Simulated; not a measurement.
LiPb under compression and expansion

```
Li Pb
1.0
     3.52200    0.00000    0.00000
     0.00000    3.52200    0.00000
     0.00000    0.00000    3.52200
Li Pb
1 1
Cartesian
  1.7610 1.7610 1.7610
  0.0000 0.0000 0.0000
```

Conventional cell: a = 3.522 Å, b = 3.522 Å, c = 3.522 Å, α = 90.00°, β = 90.00°, γ = 90.00°. Li (atom 1) is surrounded by 8 Pb at 3.05 Å. Around Pb (atom 2) lie 8 Li at 3.05 Å.

The cell is COD entry 1522614, as deposited and not checked against the literature; nothing was relaxed. It is an old determination, and later ones may differ.

No spin–orbit coupling, which matters for the heavy atoms here.

Methods: DFT, PBE, all-electron LAPW, scalar-relativistic; DFT, PBE, PAW with the program's default frozen-core files, scalar-relativistic.

For LAPW: a Γ-centred 10×10×10 k mesh, Fermi–Dirac smearing of 0.03 eV, basis error target 0.5 meV/atom, no spin polarisation. PAW takes a cutoff of 420 eV at this cell. The runs share mesh, smearing and spin set-up. Plane-wave (PAW) pressures include the program's estimate of the Pulay term.

The cell above is scaled evenly, with fractional coordinates and shape held.

```
V/V(cell)  V (Å³/atom)  P, LAPW (GPa)  P, PAW (GPa)  free energy over the lowest listed, PAW (meV/atom)
   0.9405       20.545           4.09          4.08                                                24.2
   0.9800       21.407           2.18          2.18                                                 7.5
   1.0000       21.844           1.36          1.36                                                 2.7
   1.0200       22.281           0.63          0.63                                                 0.0
   1.0600       23.155              ?             ?                                                   ?
```

**Question.** Fill in the row V/V(cell) = 1.0600.

**Answer.** P, LAPW (GPa) = -0.60, P, PAW (GPa) = -0.61, free energy over the lowest listed, PAW (meV/atom) = 0.1.

**Question.** What do Birch–Murnaghan fits to the pressures give?

**Answer.** LAPW: V0 = 22.71 Å³/atom, B0 = 32 GPa, B0′ = 4.8; PAW: V0 = 22.70 Å³/atom, B0 = 32 GPa, B0′ = 4.8.

PAW's V0 lies -0.01 % from the all-electron value and its B0 0.0 %. Symmetry fixes shape and coordinates here, so this is the relaxed modulus.

Cost: 10 timed runs behind this (inputs of 2 atoms) took 2.9 to 16 s of wall time each (median 8 s), on one thread (processor not recorded). Launch command: `dft run input.yaml --threads 1 --pin off --max-ram 2048MiB --backend cpu --events-out ev --progress --plain --runs-dir out`. The program was a development build.
